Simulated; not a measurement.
# ZrRu2, relaxed, part 2 of 2

The start is ZrRu2, a database structure at a slightly changed volume. Where does it settle when we relax cell and atoms, and what is it like there?

DFT, r2SCAN, no spin polarisation, plane waves, PAW. Relaxing cell and atoms. Earlier steps stand in the parts before.

### Step 6. Real-space fields

Maps in the plane spanned by a and b at height 0.250 along c (axes of the input's cell), one cell: a runs left to right (16 points from zero), b bottom to top (16 points), 120° apart. Inside the augmentation spheres the fields are the smooth ones.

Valence density. Ten steps from '0' (0.15 e/Å³) to '9' (9.94 e/Å³), finer at the low end (step k begins (100^(k/10) - 1)/99 of the way up):
```
2233332112333322
3322111111122334
5321100001123577
6311000001136898
6310000001369999
4210000012479997
2110000112589985
2110001123467643
2211112233344333
4311134543333345
6322367864334687
6323699974347999
5335899963369998
3237999843489997
2247897533579874
2235664222466532
```

ELF. Ten even steps from '0' (0.11) to '9' (0.68):
```
2222223553222222
2223345554332222
5235553355532588
7235410145327999
6245100154269449
3353000353388288
2553113552489984
4555455542378732
2345543223233232
3235323432333234
6233268873333788
7222798983338989
5225942972279249
2228948833388498
2228998422489982
3225763242367522
```

Atoms within 0.2 Å of the plane, in fractions of a and b: Ru at (0.83, 0.66), Ru at (0.34, 0.17), Ru at (0.83, 0.17).

Along short contacts, where the density is least:

```tsv
contact	length (Å)	minimum at (fraction)	density (e/Å³)	ELF
Ru5–Ru7	2.493	0.50	0.553	0.30
Zr1–Ru5	3.008	0.47	0.233	0.23
Zr1–Zr3	3.128	0.50	0.145	0.10
```

```
fraction  Ru5–Ru7  Zr1–Ru5  Zr1–Zr3
     0.2     6.44     3.06     2.89
     0.3     2.51    0.909     0.74
     0.4    0.807    0.281      0.2
     0.5    0.553     0.24    0.145
     0.6    0.807    0.368      0.2
     0.7     2.51     1.09     0.74
     0.8     6.44     4.74     2.89
```

(Smooth valence density in e/Å³ at fractions of each contact.)

### Step 7. Summary of results

The summary covers parts 1 to 2.

| quantity | value |
| --- | --- |
| moves | 4 |
| energy gained | 41.3 meV/atom |
| largest move | 0.08 Å (Zr) |
| space group (0.01 Å), before / after | P6_3/mmc / P6_3/mmc |
| cell | a = 5.138 Å, b = 5.138 Å, c = 8.582 Å, α = 90.00°, β = 90.00°, γ = 120.00° |
| volume | 16.35 Å³/atom (+4.1 %) |
| pressure at the end | 0.02 GPa |
| formation energy (elements from separate runs) | -0.40 eV/atom |
| character | metal |
| density of states, mean within 0.25 eV of the Fermi level | 12 per eV per cell |
| Bader charges | Zr +1.59, Ru -0.82 to -0.79 e |

The volume grew by 4.1 %, and the largest move of an atom is 0.08 Å apart from the change of the cell; the energy fell by 41.3 meV per atom. The run held to 24 symmetry operations, so a lower structure without them is not ruled out. It is a metal; within 0.25 eV of the Fermi level the density of states averages 12 per eV per cell, mostly Ru d (69 %) and Zr d (24 %). By Bader's partition Zr gives up most (+1.59 e) and Ru takes most (-0.79 e). Against the elements' reference phases (Zr hcp, Ru hcp; separate runs with the same functional) the formation energy is -0.40 eV per atom, a bound cell by that test.

Limits of this run: wide smearing.

Cost: the run behind this (12 atoms in its input) took 2.2 min on 2 threads of Intel Xeon 6975P-C (Granite Rapids), with a peak memory of 1.3 GiB. Command: `dft run input.yaml --threads 2 --pin off --max-ram 3584MiB --backend cpu --events-out ev --progress --plain --runs-dir out`. The host was shared, so the time is rough. The program was a development build.
